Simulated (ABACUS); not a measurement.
Al3Cu2:

```
Cu Al
1.0
     4.09195    0.00000    0.00000
    -2.04598    3.54373    0.00000
     0.00000    0.00000    4.99278
Cu Al
2 3
Direct
  0.66667 0.33333 0.16049
  0.33333 0.66667 0.83951
  0.66667 0.33333 0.65007
  0.33333 0.66667 0.34993
  0.00000 0.00000 0.00000
```

The cell comes from a database or a generator and needn't be the stable form of this composition.

- Program: ABACUS 3.10.1
- Task: single point
- Functional: PBE
- Potentials or basis: PseudoDojo NC SR 0.4.1 PBE standard
- Cutoff: 1252 eV
- Density cutoff: 5007 eV
- Basis: plane waves
- k mesh: 8 × 8 × 6
- Occupations: fermi-dirac, width 0.05 eV
- Spin: no spin polarisation

On this cell: largest force 0.089 eV/Å; band gap on the k mesh none (metal or under the smearing width).

The same run follows on a disturbed copy (atoms moved at random, drawn with an rms of 0.05 Å):

```
Cu Al
1.0
     4.09195    0.00000    0.00000
    -2.04598    3.54373    0.00000
     0.00000    0.00000    4.99278
Cu Al
2 3
Direct
  0.66979 0.33182 0.16768
  0.32861 0.66354 0.84105
  0.65997 0.32290 0.65487
  0.34223 0.66332 0.35039
  0.01813 0.00495 0.99980
```

Question: What changes?

Answer: The energy (extrapolated to zero smearing) moves by +6.2 meV/atom; largest force 0.606 eV/Å; band gap on the k mesh none (metal or under the smearing width).

Forces on the atoms (eV/Å):
```
Cu   0.278  0.081 -0.159
Cu   0.258  0.003  0.013
Al   0.123  0.157 -0.115
Al  -0.115  0.014  0.186
Al  -0.544 -0.255  0.075
```

Caveats: there are fewer bands than atomic start orbitals, so a level may be missed at k points of high symmetry.

Of two timed runs behind this (PBE single point; inputs of 5 atoms), the shorter needed 57 s of wall time and the longer 4.3 min, on 4 MPI ranks of Intel Xeon Platinum 8259CL (Skylake/Cascade Lake). Launch command: `OMP_NUM_THREADS=1 mpirun -np 4 abacus > log`. The hosts were shared with other jobs.
